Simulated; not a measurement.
Wanted: the native input for a run.

| Quantity | Value |
| --- | --- |
| Task | single point |
| Functional | PBE |
| Potentials or basis | built-in PAW |
| Cutoff | 420 eV (not typed: the program's choice for these potentials) |
| k mesh | 10 × 10 × 10 |
| Occupations | gaussian, width 0.027 eV |
| Spin | no spin polarisation |

GaAs:

```
CELL_PARAMETERS angstrom
-2.47805 2.63170 1.48483
2.47805 -2.63170 1.48483
2.47805 2.63170 -1.48483
ATOMIC_POSITIONS crystal
As 0.95242 0.95242 0.00000
Ga 0.60206 0.10206 0.50000
```

Measurements of this composition are mostly on another form, of space group No. 216.

The input as run:

input.yaml

```yaml
crystal:
  lattice:
    - [-2.47805, 2.631704, 1.484833]
    - [2.47805, -2.631704, 1.484833]
    - [2.47805, 2.631704, -1.484833]
  atoms:
    - { symbol: As, position: [0.952416, 0.952416, 0.0] }
    - { symbol: Ga, position: [0.602063, 0.102063, 0.5] }
hamiltonian:
  xc: pbe
  pseudopotentials: { kind: paw }
kpoints:
  mp_grid: { grid: [10, 10, 10] }
scf:
  occupations: { method: gaussian, width: 0.027 }
output:
  forces: true
  stress: true
  eigenvalues: true
```

Potentials or basis: built-in PAW.

Run with:

```sh
$ dft run input.yaml --threads 2 --pin off --max-ram 5632MiB --backend cpu --events-out ev --progress --plain --runs-dir out
```

It gave:

```yaml
Pressure: -0.1 GPa
Largest_force: 0.009 eV/Å
Band_gap_on_the_k_mesh: none (metal or under the smearing width)
```

Run time: 6.7 s on 2 threads of Intel(R) Xeon(R) Platinum 8488C (Sapphire Rapids), on a shared host, peak memory 0.47 GiB.
